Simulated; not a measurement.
An input (plane waves, PAW) for LuF3 that has something wrong with it:

```yaml
crystal:
  lattice:
    - [3.925945260042, 0.0, 0.0]
    - [-1.962972630021, 3.399968329064, 0.0]
    - [0.0, 0.0, 4.3091812136]
  atoms:
    - { symbol: F, position: [0.3333333333333, 0.6666666666667, 0.6047354755] }
    - { symbol: F, position: [0.6666666666667, 0.3333333333333, 0.3952645245] }
    - { symbol: F, position: [0.0, 0.0, 0.0] }
    - { symbol: Lu, position: [0.0, 0.0, 0.5] }
basis:
  ecutwfc: "120 eV"
  ecutrho_ratio: 4
kpoints:
  mp_grid: { grid: [10, 10, 8] }
hamiltonian:
  xc: pbe
scf:
  occupations: { method: gaussian, width: 0.05 }
  max_iter: 50
output:
  forces: true
  stress: true
```

Launched as:
```sh
dft run input.yaml --threads 2 --pin off --max-ram 3072MiB --backend cpu --events-out ev --progress --plain --runs-dir out
```

What the program printed:

```
Warning: basis.ecutwfc = 120 eV is below the records' recommended 420 eV, and the density's cutoff is lower with it unless basis.ecutrho_ratio is high enough to keep the records' density cutoff: compare with a run at a higher cutoff
Warning: basis.ecutrho_ratio = 4 (ecutrho = 480 eV) is below the records' recommended 1680 eV
```

SCF trace (energy estimate counted from the last row):
```
iteration   ΔE (eV)  density residual (eV)
        1  -125.463                 1.81e2
        2   -25.702                 3.29e1
        3    -0.303                7.38e-1
        4  -4.7e-03                2.70e-2
        5    -0.012                5.32e-4
        6    -0.012                3.11e-5
        7     0.000                5.14e-6
        8     0.000                9.88e-8
```

```
SCF 1 converged in 8 iterations: F = -16838.186331 eV  dr2 = 9.88e-8
SCF converged after 8 iterations
Free energy (F): -16838.186331 eV
E sigma→0 (E₀):  -16838.186331 eV
Fermi energy:    9.583984 eV
--- Forces (eV/Å), atoms counted from 1 ---
  atom   1  F      0.00000000     0.00000000     5.12472480
  atom   2  F      0.00000000     0.00000000    -5.12472480
  atom   3  F      0.00000000     0.00000000     0.00000000
  atom   4  Lu     0.00000000     0.00000000     0.00000000
--- Stress (GPa, compression-positive) ---
      149.673233       0.000000       0.000000
        0.000000     149.673233       0.000000
        0.000000       0.000000       3.333210
  P = ⅓ Tr σ = 100.8932 GPa (1008.932 kbar)
```

**Question.** What is wrong with it?

**Answer.** A cutoff far too low. Against the sound input: basis.ecutwfc: 420 → "120 eV" (the cap on iterations is only a precaution).

The run converged all the same; its pressure of 101 GPa shows the fault against the sound run's. Its energy lies 81730 meV/atom from the sound one. It ran for 0.96 s on 2 threads of Intel(R) Xeon(R) Platinum 8488C (Sapphire Rapids), with other jobs on the host, peak memory 0.36 GiB. The run before the change (PBE, 420 eV, 10×10×8 mesh) gave:

```tsv
run	P (GPa)	gap on the mesh (eV)	cell moment (μB)	largest force component (eV/Å)
sound	0.0	6.77	–	0.000
spoiled	100.9	2.35	–	5.125
```

The chain of runs began from a structure of the Materials Project database, expanded in volume; all values here are this work's own. Such entries can be computed or ordered models and not known phases.

Of that run: Kohn–Sham gaps of semilocal functionals lie under measured ones, often by a third or more.
